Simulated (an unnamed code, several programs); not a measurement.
NaLuO2 (R-3m) from a database structure, relaxed with r2SCAN in the unnamed code (plane waves, PAW): it is trigonal, R-3m (No. 166); a = 3.317 Å, c = 16.439 Å in the conventional setting, 13.05 Å³ an atom. Around Na lie 6 O at 2.48 Å; around Lu lie 6 O at 2.24 Å; around O lie 3 Lu at 2.24 Å and 3 Na at 2.48 Å. The cell was then scaled with its shape and fractional coordinates held, which makes it stiffer than a relaxed compression. The values are computed, spin-unpolarised, and not measurements.

```csv
V (Å³/atom),E (meV/atom)
12.271,21.93
13.054,0.00
13.446,4.66
13.838,17.74
```

Question: Pass a cubic E = c₀ + c₁u + c₂u² + c₃u³, with u = V − 13.152 Å³, through these points.

Answer: c₀ = 0.29, c₁ = +6.076, c₂ = 31.088, c₃ = -4.1839 (meV and Å³).

Question: Where is the minimum, and what bulk modulus follows?

Answer: dE/du = 0 at u = -0.096, so V₀ = 13.06 Å³. B = V₀ d²E/dV² = 13.06 × (2c₂ + 6c₃u) = 13.06 × 64.582 = 843 meV/Å³, and 1 meV/Å³ is 0.16022 GPa: 135 GPa. A third-order Birch-Murnaghan fit to all five points gives 13.05 Å³ and 134 GPa.

Question: Predict the energy and the pressure at the withheld volume, 12.663 Å³.

Answer: With u = -0.489: E ≈ 5.24 meV and P = −dE/dV ≈ +4.38 GPa. The run gives 5.19 meV and, from its stress, +4.36 GPa.

Timing: 4 of the runs behind this (r2SCAN single point; inputs of 4 atoms) needed 7.2 to 8.4 s of wall time each, on 2 threads of Arm Neoverse V1. Launch command: `dft run input.yaml --threads 2 --pin off --max-ram 2764MiB --backend cpu --events-out ev --progress --plain --runs-dir out`. The hosts were shared, and the unnamed code was a development build.
